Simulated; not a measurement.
SrAlSi: do energies and stresses tell the same story?

The calculation used an electronic-structure code, DFT PBE, scalar-relativistic, plane waves, PAW.

Settings: cutoff 420 eV, Γ-centred mesh 12×12×10 on the computed 3-atom cell, Gaussian smearing of 0.10 eV; no spin polarisation.

Relaxed cell: P-6m2, a = 4.269 Å, b = 4.269 Å, c = 4.741 Å, α = 90.00°, β = 90.00°, γ = 120.00°, 3 atoms in the primitive cell. Whether it is the stable form of this composition wasn't checked.

Energies at zero smearing and pressures from the stress tensor, at volumes with shape and atoms relaxed:
```json
{"V (Å³/atom)": "21.946", "E − E(first) (meV/atom)": "0.00", "P (GPa)": "8.04"}
{"V (Å³/atom)": "22.694", "E − E(first) (meV/atom)": "-31.55", "P (GPa)": "5.55"}
{"V (Å³/atom)": "23.442", "E − E(first) (meV/atom)": "-52.30", "P (GPa)": "3.41"}
{"V (Å³/atom)": "24.191", "E − E(first) (meV/atom)": "-63.78", "P (GPa)": "1.58"}
{"V (Å³/atom)": "24.939", "E − E(first) (meV/atom)": "-67.34", "P (GPa)": "0.00"}
{"V (Å³/atom)": "25.687", "E − E(first) (meV/atom)": "-64.12", "P (GPa)": "-1.35"}
{"V (Å³/atom)": "26.435", "E − E(first) (meV/atom)": "-55.05", "P (GPa)": "-2.50"}
{"V (Å³/atom)": "27.433", "E − E(first) (meV/atom)": "-35.30", "P (GPa)": "-3.78"}
```

Question: Check P = −dE/dV between neighbouring volumes, and get the bulk modulus from the pressures alone.

Answer: With 1 eV/Å³ = 160.2 GPa:
```json
{"middle V (Å³/atom)": "22.320", "−ΔE/ΔV (GPa)": "6.757", "mean P (GPa)": "6.795"}
{"middle V (Å³/atom)": "23.068", "−ΔE/ΔV (GPa)": "4.442", "mean P (GPa)": "4.480"}
{"middle V (Å³/atom)": "23.816", "−ΔE/ΔV (GPa)": "2.458", "mean P (GPa)": "2.494"}
{"middle V (Å³/atom)": "24.565", "−ΔE/ΔV (GPa)": "0.764", "mean P (GPa)": "0.791"}
{"middle V (Å³/atom)": "25.313", "−ΔE/ΔV (GPa)": "-0.691", "mean P (GPa)": "-0.673"}
{"middle V (Å³/atom)": "26.061", "−ΔE/ΔV (GPa)": "-1.942", "mean P (GPa)": "-1.926"}
{"middle V (Å³/atom)": "26.934", "−ΔE/ΔV (GPa)": "-3.171", "mean P (GPa)": "-3.141"}
```

The two differ by 0.04 GPa at most. The mean of two end pressures misses the average over a step by about ΔV² P″/12, up to 0.03 GPa here; with that taken off 0.01 GPa remains. Around V = 24.939 Å³/atom, the two neighbours give B = −V ΔP/ΔV = 24.939 × 2.93 / 1.496 = 48.8 GPa, against B0 = 48.4 GPa from the Birch–Murnaghan fit of the energies.

Wall times with 3 atoms in the input, where recorded: PBE cell relaxation, 42 s; PBE fixed-volume relaxation (7 runs), 40 to 60 s each; PBE single point, 61 s. They ran on one thread (processor not recorded). This isn't a like-for-like benchmark. The program was a development build.
